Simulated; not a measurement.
**Calculated N-14 nuclear quadrupole resonance for TaNO**

Cell: an entry of the Crystallography Open Database (COD) whose atoms were relaxed with PBE, the cell held.

```cif
data_TaNO
_symmetry_space_group_name_H-M 'P2_1/c'
_symmetry_Int_Tables_number 14
_cell_length_a 4.9900
_cell_length_b 5.0500
_cell_length_c 5.2000
_cell_angle_alpha 90.000
_cell_angle_beta 99.800
_cell_angle_gamma 90.000
loop_
_atom_site_label
_atom_site_type_symbol
_atom_site_symmetry_multiplicity
_atom_site_Wyckoff_symbol
_atom_site_fract_x
_atom_site_fract_y
_atom_site_fract_z
Ta Ta 4 e 0.2938 0.0456 0.2159
N N 4 e 0.4428 0.7559 0.4798
O O 4 e 0.0621 0.3258 0.3467
```

One atom of each set is listed.

Method: Kohn–Sham DFT, PBE, plane waves and PAW (field gradients read without the response of the frozen cores, which leaves them typically 4 to 6 % off), scalar-relativistic, 420 eV cutoff, Γ-centred 5×5×5 k-points, Fermi–Dirac smearing 0.02 eV.

N-14: I = 1, Q = 20.44 mb (year-2017 value). Static lattice, zero field.

Problem. At which frequencies do the N-14 NQR lines lie?

Solution. For I = 1 the lines are ν± = (3/4)|C_Q|(1 ± η/3) and ν₀ = |C_Q|η/2.

```csv
site,atoms,V_zz (10²¹ V/m²),C_Q (MHz),η,line frequencies (MHz)
N,4,1.15,0.568,0.48,"0.137, 0.358, 0.494"
```

Without spin–orbit coupling the gradients at and beside Ta can be off by some per cent, at some sites by more.

Cost: the run behind this (12 atoms in its input) took 98 s (wall time) on one thread of Intel Xeon Platinum 8175M (Skylake/Cascade Lake), with a peak memory of 0.62 GiB. Command: `dft run input.yaml --threads 1 --pin off --max-ram 3072MiB --backend cpu --events-out ev --progress --plain --runs-dir out`. The host was shared, and the program was a development build.
